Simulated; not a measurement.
# GaN: the effect of functional

The system is GaN.

```
Ga N
1.0
     3.15866    0.00000    0.00000
    -1.57933    2.73548    0.00000
     0.00000    0.00000    5.13133
Ga N
2 2
Direct
  0.66667 0.33333 0.50000
  0.33333 0.66667 0.00000
  0.66667 0.33333 0.87500
  0.33333 0.66667 0.37500
```

The cell isn't the ideal one: volume scaled by 0.98.

Alike in all runs:

- Program: an electronic-structure code
- Task: single point
- Potentials or basis: all-electron LAPW, scalar-relativistic
- Cutoff: 401 eV (chosen from the basis error)
- Basis error allowed: 0.002 eV/atom
- k mesh: 10 × 10 × 5
- Occupations: fermi-dirac, width 0.05 eV
- Spin: no spin polarisation

```csv
functional,gap on the mesh (eV),pressure (GPa),largest force (eV/Å)
LDA,2.12,-0.4,0.13
PBEsol,?,?,?
r2SCAN,2.54,5.4,0.15
```

Problem. What does the run with functional PBEsol give?

Solution. gap on the mesh 2.06 eV; pressure 5.1 GPa; largest force 0.14 eV/Å.

Runs at the PBE level aren't shown here.

Wall-clock times with 4 atoms in the input: LDA single point, 22 s; PBEsol single point, 23 s; r2SCAN single point, 28 s. They ran on 2 threads of Arm Neoverse V2. The times give a sense of scale, and aren't a controlled comparison. The hosts were shared, so the times are rough. The program was a development build.
